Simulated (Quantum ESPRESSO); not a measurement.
TiAu:

```xyz
2
Lattice="2.9865 0.0000 0.0000 -1.4932 2.5864 0.0000 0.0000 0.0000 4.5540" Properties=species:S:1:pos:R:3 pbc="T T T"
Au    0.0000    1.7242    2.2770
Ti    0.0000    0.0000    0.0000
```

Measurements of this composition are mostly on another form, of space group No. 51.

Base run:

- Program: Quantum ESPRESSO 7.5
- Functional: PBEsol
- Potentials or basis: SG15 PBE 1.2
- Cutoff: 952 eV
- Density cutoff: 3810 eV
- k mesh: 10 × 10 × 6
- Occupations: fermi-dirac, width 0.05 eV
- Spin: no spin polarisation

Its results: band gap on the k mesh none (metal or under the smearing width); pressure -7.2 GPa.

Problem. The run is repeated on the same cell with these changes: functional from PBEsol to LDA. What comes out?

Solution. Band gap on the k mesh none (metal or under the smearing width); pressure -11.3 GPa.

LDA binds more tightly than PBEsol, so the same cell stands under less pressure.

Caveats: the potentials were made for another functional, which shifts forces and pressure; spin-orbit coupling is left out, which moves the levels of the heavy elements.

Wall time of the runs with 2 atoms in the input: PBEsol band structure, 71 s; LDA band structure, 73 s. They ran on 2 MPI ranks of Intel Xeon at 2.5 GHz (Skylake/Cascade Lake). The times give a sense of scale, and aren't a controlled comparison. The hosts were shared, so the times are rough.
